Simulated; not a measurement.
Theory: DFT r2SCAN, scalar-relativistic, plane waves, PAW.

Structure of Ni$_{3}$Se$_{2}$:

```yaml
crystal:
  lattice:
    - [2.98885, 1.72561, 2.40188]
    - [-2.98885, 1.72561, 2.40188]
    - [0.00000, -3.45122, 2.40188]
  atoms:
    - { symbol: Ni, position: [0.00000, 0.24730, 0.75270] }
    - { symbol: Ni, position: [0.75270, 0.00000, 0.24730] }
    - { symbol: Ni, position: [0.24730, 0.75270, 0.00000] }
    - { symbol: Se, position: [0.25734, 0.25734, 0.25734] }
    - { symbol: Se, position: [0.74266, 0.74266, 0.74266] }
```

Cutoff 500 eV; k points 12×12×12 on the computed 5-atom cell (Γ-centred); Gaussian smearing, width 0.10 eV; no spin polarisation.

Levels along Γ–L–T–P0 | P2–Γ–F, in eV from the Fermi level, sorted by energy at each point. Points in fractions of the primitive reciprocal vectors: Γ (0.000 0.000 0.000), L (0.500 0.000 0.000), T (0.500 -0.500 0.500), P0 (0.490 -0.510 0.490), P2 (0.490 0.490 0.490), F (0.500 -0.500 0.000).
| point | k (1/Å, with 2π) | band 41 | band 42 | band 43 | band 44 | band 45 | band 46 | band 47 |
| --- | --- | --- | --- | --- | --- | --- | --- | --- |
| Γ | 0.000 | -1.07 | -0.54 | 1.22 | 1.22 | 1.73 | 2.15 | 2.23 |
| - | 0.107 | -1.07 | -0.52 | 1.06 | 1.25 | 1.61 | 2.13 | 2.24 |
| - | 0.213 | -1.08 | -0.49 | 0.70 | 1.23 | 1.46 | 2.29 | 2.55 |
| - | 0.320 | -1.12 | -0.53 | 0.35 | 1.14 | 1.28 | 2.48 | 3.22 |
| - | 0.427 | -1.13 | -0.67 | 0.12 | 0.99 | 1.08 | 2.74 | 3.98 |
| - | 0.534 | -1.07 | -0.83 | 0.01 | 0.82 | 0.91 | 3.08 | 4.49 |
| - | 0.640 | -1.01 | -0.93 | -0.04 | 0.68 | 0.80 | 3.47 | 4.33 |
| L | 0.747 | -0.99 | -0.96 | -0.05 | 0.63 | 0.75 | 3.85 | 3.95 |
| - | 0.897 | -1.07 | -0.99 | -0.11 | 0.68 | 0.73 | 4.16 | 4.19 |
| - | 1.048 | -1.08 | -1.02 | -0.41 | 0.65 | 0.89 | 4.70 | 4.84 |
| - | 1.198 | -1.15 | -0.88 | -0.79 | 0.40 | 0.91 | 4.61 | 4.75 |
| - | 1.348 | -1.21 | -1.08 | -0.81 | -0.02 | 0.54 | 5.11 | 5.14 |
| - | 1.498 | -1.21 | -1.15 | -0.80 | -0.42 | 0.08 | 6.00 | 6.11 |
| - | 1.648 | -1.21 | -0.98 | -0.84 | -0.66 | -0.26 | 7.00 | 7.16 |
| T | 1.798 | -1.24 | -0.88 | -0.88 | -0.71 | -0.42 | 7.53 | 7.53 |
| - | 1.802 | -1.24 | -0.88 | -0.87 | -0.71 | -0.42 | 7.53 | 7.54 |
| - | 1.806 | -1.24 | -0.89 | -0.86 | -0.71 | -0.42 | 7.53 | 7.54 |
| - | 1.810 | -1.24 | -0.89 | -0.86 | -0.71 | -0.42 | 7.52 | 7.54 |
| - | 1.814 | -1.24 | -0.90 | -0.85 | -0.71 | -0.42 | 7.52 | 7.54 |
| - | 1.818 | -1.24 | -0.90 | -0.85 | -0.71 | -0.42 | 7.52 | 7.54 |
| - | 1.822 | -1.24 | -0.91 | -0.84 | -0.71 | -0.42 | 7.51 | 7.54 |
| P0 | 1.826 | -1.24 | -0.91 | -0.83 | -0.71 | -0.42 | 7.51 | 7.54 |
| P2 | 1.826 | -1.24 | -0.91 | -0.83 | -0.71 | -0.42 | 7.51 | 7.54 |
| - | 2.009 | -1.25 | -1.07 | -0.53 | -0.51 | -0.36 | 6.49 | 7.23 |
| - | 2.192 | -1.32 | -0.96 | -0.42 | -0.10 | 0.17 | 5.33 | 6.79 |
| - | 2.374 | -1.30 | -0.67 | -0.39 | 0.32 | 0.68 | 5.24 | 5.73 |
| - | 2.558 | -1.18 | -0.39 | -0.04 | 0.69 | 0.76 | 4.32 | 4.64 |
| - | 2.740 | -1.12 | -0.45 | 0.79 | 0.88 | 0.95 | 2.81 | 3.67 |
| - | 2.923 | -1.05 | -0.52 | 1.09 | 1.26 | 1.38 | 1.93 | 2.78 |
| Γ | 3.106 | -1.07 | -0.54 | 1.22 | 1.22 | 1.73 | 2.15 | 2.23 |
| - | 3.256 | -1.08 | -0.48 | 0.95 | 1.12 | 1.61 | 2.15 | 2.46 |
| - | 3.407 | -1.09 | -0.42 | 0.40 | 0.94 | 1.40 | 2.80 | 2.95 |
| - | 3.557 | -1.08 | -0.55 | -0.13 | 0.87 | 1.20 | 3.43 | 3.61 |
| - | 3.707 | -1.01 | -0.82 | -0.59 | 0.82 | 1.09 | 3.54 | 4.24 |
| - | 3.857 | -1.03 | -0.85 | -0.80 | 0.69 | 1.10 | 3.41 | 4.13 |
| - | 4.007 | -1.19 | -0.71 | -0.57 | 0.57 | 1.08 | 3.29 | 3.54 |
| F | 4.157 | -1.24 | -0.67 | -0.40 | 0.51 | 1.06 | 3.25 | 3.27 |

A ferromagnetic start lost its moments in a first run, so spin was left out; other magnetic orders weren't tried.

Cost: 1 run of about 12 core-minutes, on Arm Neoverse V1 (shared hosts).